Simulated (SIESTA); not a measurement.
The system is Bi2TeSe2 (Skippenite).

```
Bi Te Se
1.0
     2.09150    1.20753    9.71233
    -2.09150    1.20753    9.71233
     0.00000   -2.41506    9.71233
Bi Te Se
2 1 2
Direct
  0.60194 0.60194 0.60194
  0.39806 0.39806 0.39806
  0.00000 0.00000 0.00000
  0.78840 0.78840 0.78840
  0.21160 0.21160 0.21160
```

* Program: SIESTA 5.4.2
* Task: single point
* Functional: PBE
* Potentials or basis: PseudoDojo 0.4 standard (PBE files)
* Basis: DZP (energy shift 0.003 Ry; two zetas on semicore shells)
* Grid cutoff: 500 Ry
* Energy shift: 0.003 Ry
* k mesh: 7 × 7 × 7
* Occupations: fermi-dirac, width 0.05 eV
* Spin: no spin polarisation

On this cell: pressure 6.2 GPa; largest force 1.664 eV/Å; band gap on the k mesh 0.49 eV, direct.

The same run follows on a disturbed copy (atoms moved at random, drawn with an rms of 0.05 Å):

```
Bi Te Se
1.0
     2.09150    1.20753    9.71233
    -2.09150    1.20753    9.71233
     0.00000   -2.41506    9.71233
Bi Te Se
2 1 2
Direct
  0.60885 0.58687 0.61033
  0.39785 0.39883 0.39686
  0.00654 0.99197 0.00597
  0.79239 0.78605 0.78271
  0.23706 0.21077 0.19143
```

Question: What changes?

Answer: The energy moves by +7.8 meV/atom; pressure 7.0 GPa; largest force 1.698 eV/Å; band gap on the k mesh 0.53 eV, direct.

Forces in eV/Å, atoms in the order of the input:
```
Bi  -0.028  0.316 -1.226
Bi   0.119 -0.090  1.692
Te  -0.046  0.188 -0.437
Se  -0.003  0.000  0.024
Se  -0.042 -0.414 -0.054
```

Stress tensor (GPa, compression positive):
```
 6.47 -0.27  0.41
-0.27  7.02  0.64
 0.41  0.64  7.45
```

Caveats: spin-orbit coupling is left out, which as a rule narrows the gap of such compounds by several tenths of an eV; an odd mesh through Γ misses points on the zone boundary, where band edges often lie; the basis of atomic orbitals isn't converged, which shifts pressures, moduli and gaps; forces of over 1 eV/Å show positions far from the minimum, so gaps and moduli don't describe the material at rest (some runs).

Cost: of two timed runs behind this (PBE single point; inputs of 5 atoms), the shorter took 6.5 min of wall time and the longer 6.7 min, on one thread of Arm Neoverse V2. Launch command: `siesta < Bi2TeSe2.fdf > Bi2TeSe2.out 2>&1`. The hosts were shared with other jobs.
